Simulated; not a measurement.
## LiNbO3: energy along a strain

LiNbO3, R-3, a = 5.209 Å, c = 14.216 Å. This isn't the usual stable structure of the compound. The program: r2SCAN, PAW, 500 eV, Γ-centred 6×6×6 mesh on 10 atoms, Gaussian smearing 0.05 eV; no spin polarisation. Cell vectors (Å): 2.605 1.504 4.739; -2.605 1.504 4.739; 0.000 -3.007 4.739. The cell is strained by x per cent times the pattern (0 0 0 0 1 0) in the order xx yy zz yz xz xy (engineering shears), with fractional coordinates held. y is the free energy over the start, V0 = 11.135 Å³/atom.

```
x (%) y (meV/atom)
-4.00             ?
-2.00          1.40
 0.00          0.00
 1.00          0.35
 3.00          3.09
 4.00          5.47
```

**Question.** Fit y = c2 x² + c3 x³ to the other rows, get the stiffness along the pattern, and predict the missing energy.

**Answer.** Least squares on the rows shown. y = 0.3474 x² − 0.001379 x³. The clamped-ion stiffness p·C·p = 2 × 3.474 eV × 160.2 / 11.135 Å³ = 100 GPa, which is C55 in these axes. At x = -4.00 the fit asked for gives 5.65 meV/atom. The run gave 5.66 meV/atom, so the fit is 0.01 meV/atom too low, a small miss on the scale of the series. The form still works here, 33 % of the fitted range beyond its end.

Cost: 6 runs of about 4.6 core-minutes in all, on AMD EPYC 7R43 (Zen 3) (shared hosts).